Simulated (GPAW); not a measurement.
Runs of GPAW 26.7.0 on SnS2 (Berndtite-2T). The structure is trigonal, space group P-3m1 (No. 164). Conventional cell: a = 3.639 Å, b = 3.639 Å, c = 5.868 Å, α = 90.00°, β = 90.00°, γ = 120.00°. Sn (site symmetry -3m) has 6 S at 2.56 Å as nearest neighbours. Around S (site symmetry 3m) lie 3 Sn at 2.56 Å. 

```tsv
task	level	potentials or basis	spin	cell	k mesh	cutoff (eV)	smearing	response ecut	frequency	extrapolate	vertex	qp bands	other keys	mesh quality	gap on the mesh (eV)	pressure (GPa)	relaxed volume (Å³/atom)	largest force (eV/Å)
single point	AM05	PAW data sets generated in the run's folder for this functional, pw	off	as given	7 × 7 × 4	500	fermi-dirac 0.05 eV	-	-	-	-	-	-	not flagged	1.42	0.9	-	0.03
relaxation of cell and atoms	AM05	PAW data sets generated in the run's folder for this functional, pw	off	relaxed	6 × 6 × 3	600	fermi-dirac 0.05 eV	-	-	-	-	-	-	not flagged	(d)	0.0	31.86	0.01
band structure	TASK	GPAW PAW data sets (gpaw-data 1.2.1), pw	SOC, no magnetisation	as given	6 × 6 × 3	600	fermi-dirac 0.05 eV	-	-	-	-	-	-	not flagged	2.19	7.5	-	0.19
single point	PBE	GPAW PAW data sets (gpaw-data 1.2.1), pw	off	as given	6 × 6 × 3	1200	fermi-dirac 0.05 eV	-	-	-	-	-	several, not listed	not flagged	1.44	(c)	-	0.20
relaxation of cell and atoms	RPBE+D3(BJ)	the program's PAW data sets (release 1.2.1) made for this functional, pw	off	relaxed	6 × 6 × 3	600	fermi-dirac 0.05 eV	-	-	-	-	-	-	not flagged	1.35	0.0	(b)	-
band structure	PBE	JTH PAW 2.0, PBE, pw	off	as given	6 × 6 × 3	600	fermi-dirac 0.05 eV	-	-	-	-	-	-	not flagged	1.44	(a)	-	0.20
band structure	r2SCAN	GPAW PAW data sets (gpaw-data 1.2.1), pw	SOC, no magnetisation	as given	6 × 6 × 3	600	fermi-dirac 0.05 eV	-	-	-	-	-	-	not flagged	1.75	2.0	-	0.04
```

Problem. Estimate the missing entries.

Solution. (a) 4.0; (b) 19.33; (c) 4.1; (d) 1.60.

Caveats: spin-orbit coupling is left out, which moves the levels of the heavy elements (some runs); an odd mesh through Γ misses points on the zone boundary, where band edges often lie (some runs); this functional lacks dispersion, which binds the layers, so the pressure and a relaxed spacing across them are unreliable (some runs); the real-space grid changes only in steps as the cell moves (some runs); spin-orbit coupling was added after a scalar SCF, so levels and gaps hold it while energy, forces, pressure and moments don't (some runs); this program's spin-orbit splittings come out too wide for heavy elements (some runs); the PAW data sets were made with another functional, which shifts forces and pressure a little (some runs).

A k mesh can miss the band edges, and rows without SOC leave out spin-orbit coupling on Sn.

Wall time of the runs with 3 atoms in the input: AM05 single point, 21 s; PBE single point, 29 s; PBE band structure, 63 s; RPBE+D3(BJ) cell relaxation, 97 s; r2SCAN band structure, 3.1 min; TASK band structure, 3.2 min; AM05 cell relaxation, 4.4 min. They ran on one thread of various AMD EPYC and Arm Neoverse processors. Each time covers all that its run computed. The hosts were shared with other jobs, which can slow a run.
